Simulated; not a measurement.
Symmetry broken, then relaxed in CaHBr

These are results of DFT PBEsol, scalar-relativistic, plane waves, PAW, not measurements. Cutoff 420 eV, Γ-centred 6×6×4 k-points, Gaussian smearing of 0.05 eV. No spin polarisation. Energies are free energies at this smearing, counted from the undisturbed cell; pressure is positive in compression.

The undisturbed cell (relaxed at this level; it needn't be the usual structure):

```yaml
crystal:
  lattice:
    - [3.80232, 0.00000, 0.00000]
    - [0.00000, 3.80232, 0.00000]
    - [0.00000, 0.00000, 7.95068]
  atoms:
    - { symbol: Ca, position: [0.00000, 0.50000, 0.16051] }
    - { symbol: Ca, position: [0.50000, 0.00000, 0.83949] }
    - { symbol: H, position: [0.00000, 0.00000, 0.00000] }
    - { symbol: H, position: [0.50000, 0.50000, 0.00000] }
    - { symbol: Br, position: [0.00000, 0.50000, 0.67575] }
    - { symbol: Br, position: [0.50000, 0.00000, 0.32425] }
```

The atoms are displaced (Å, in the unstrained cell):

```tsv
atom	ux	uy	uz
Ca1	-0.027	0.042	0.020
Ca2	-0.036	-0.086	0.001
H3	0.253	0.068	0.125
H4	-0.208	0.427	-0.088
Br5	0.241	-0.181	0.051
Br6	-0.222	-0.271	-0.110
```

The cell is strained by (0.0492, -0.0048, -0.0132, 0.0236, -0.1522, -0.0051) (xx, yy, zz, yz, xz, xy; engineering shear). Cell and atoms are then relaxed.

**Question.** Does the relaxation return to the undisturbed structure?

**Answer.** Yes (up to a choice of domain or origin): same space group and volume, and an energy 0.0 meV/atom from it. The disturbance itself cost 270.6 meV/atom. The final space group reads P4/nmm (tolerance 0.05 Å) and the volume changes by -0.26 %.

Final structure:

```
Ca H Br
1.0
     3.80300    0.00004   -0.00188
     0.00004    3.80102    0.00035
    -0.00523    0.00091    7.93107
Ca H Br
2 2 2
Direct
  0.00030 0.49995 0.16095
  0.49969 0.00005 0.83905
  0.99997 0.00001 0.99996
  0.50002 0.49999 0.00004
  0.99951 0.50007 0.67507
  0.50050 0.99992 0.32494
```

The relaxation, step by step (energy from the first step; small jumps at an unchanged geometry come where the plane waves are selected anew for the new cell):

```tsv
step	ΔE (meV/atom)	largest force component (eV/Å)	pressure (GPa)
1	0.0	2.082	4.07
2	-187.9	0.825	-0.14
3	-252.0	0.356	-0.25
4	-270.4	0.029	-0.20
5	-270.5	0.020	0.05
6	-270.5	0.007	0.02
7	-270.6	0.007	0.02
```

Frames along the relaxation (Å, eV/Å):

```xyz
6
Lattice="3.990 -0.010 -0.289 -0.010 3.784 0.045 -0.605 0.094 7.846" Properties=species:S:1:pos:R:3:forces:R:3 pbc="T T T" step=1
Ca   -0.132    1.949    1.304   -0.717   -0.827   -0.693
Ca    1.450   -0.011    6.444    0.833    1.314   -0.703
H     0.255    0.069    0.105   -0.906   -0.076   -0.500
H     1.777    2.312   -0.188    0.422   -2.082    1.375
Br   -0.165    1.776    5.354   -1.218    0.517   -0.817
Br    1.575   -0.245    2.305    1.586    1.155    1.339
6
Lattice="3.940 -0.008 -0.215 -0.008 3.809 0.030 -0.445 0.064 7.925" Properties=species:S:1:pos:R:3:forces:R:3 pbc="T T T" step=2
Ca   -0.098    1.932    1.284   -0.010   -0.190   -0.023
Ca    1.585    0.032    6.517    0.182    0.322   -0.027
H     0.134    0.049    0.040   -0.452   -0.055   -0.214
H     1.830    2.166   -0.081    0.361   -0.825    0.188
Br   -0.166    1.828    5.332   -0.585    0.282   -0.128
Br    1.724   -0.178    2.482    0.504    0.466    0.203
6
Lattice="3.859 -0.006 -0.112 -0.006 3.814 0.019 -0.232 0.040 7.905" Properties=species:S:1:pos:R:3:forces:R:3 pbc="T T T" step=3
Ca   -0.006    1.934    1.287   -0.131   -0.169   -0.067
Ca    1.687    0.044    6.577    0.177    0.084   -0.003
H     0.019    0.041    0.017   -0.089   -0.052   -0.056
H     1.913    2.021   -0.063    0.056   -0.356    0.098
Br   -0.122    1.862    5.328   -0.295    0.192   -0.010
Br    1.825   -0.110    2.524    0.283    0.301    0.038
6
Lattice="3.813 -0.003 -0.012 -0.003 3.809 0.003 -0.027 0.006 7.930" Properties=species:S:1:pos:R:3:forces:R:3 pbc="T T T" step=4
Ca    0.000    1.904    1.281    0.000   -0.002   -0.029
Ca    1.877    0.007    6.645    0.003   -0.002    0.029
H     0.000    0.001    0.000   -0.002   -0.003    0.000
H     1.905    1.907   -0.004    0.001   -0.010   -0.002
Br   -0.028    1.909    5.355   -0.006    0.006    0.000
Br    1.907   -0.006    2.570    0.003    0.010    0.003
6
Lattice="3.797 0.000 -0.002 0.000 3.801 0.000 -0.005 0.001 7.933" Properties=species:S:1:pos:R:3:forces:R:3 pbc="T T T" step=5
Ca    0.001    1.900    1.275   -0.001   -0.001    0.020
Ca    1.894    0.001    6.657    0.000    0.000   -0.019
H     0.000    0.000    0.001   -0.002    0.001   -0.002
H     1.898    1.900   -0.001    0.002    0.002    0.001
Br   -0.005    1.902    5.351    0.001   -0.001    0.018
Br    1.899    0.000    2.581   -0.001   -0.001   -0.019
6
Lattice="3.803 0.000 -0.002 0.000 3.801 0.000 -0.005 0.001 7.931" Properties=species:S:1:pos:R:3:forces:R:3 pbc="T T T" step=6
Ca    0.000    1.900    1.277    0.000    0.000   -0.007
Ca    1.896    0.001    6.654    0.000    0.000    0.007
H     0.000    0.000    0.000    0.000    0.000    0.001
H     1.902    1.901    0.000    0.000    0.000   -0.001
Br   -0.005    1.901    5.354    0.000    0.000   -0.002
Br    1.902    0.000    2.576    0.000    0.000    0.002
6
Lattice="3.803 0.000 -0.002 0.000 3.801 0.000 -0.005 0.001 7.931" Properties=species:S:1:pos:R:3:forces:R:3 pbc="T T T" step=7
Ca    0.000    1.900    1.277    0.000    0.000   -0.007
Ca    1.896    0.001    6.654    0.000    0.000    0.007
H     0.000    0.000    0.000    0.000    0.000    0.001
H     1.902    1.901    0.000    0.000    0.000   -0.001
Br   -0.005    1.901    5.354    0.000    0.000   -0.002
Br    1.902    0.000    2.576    0.000    0.000    0.002
```

Cost: 3 runs of about 3.2 core-minutes in all, on Arm Neoverse V1 (shared hosts).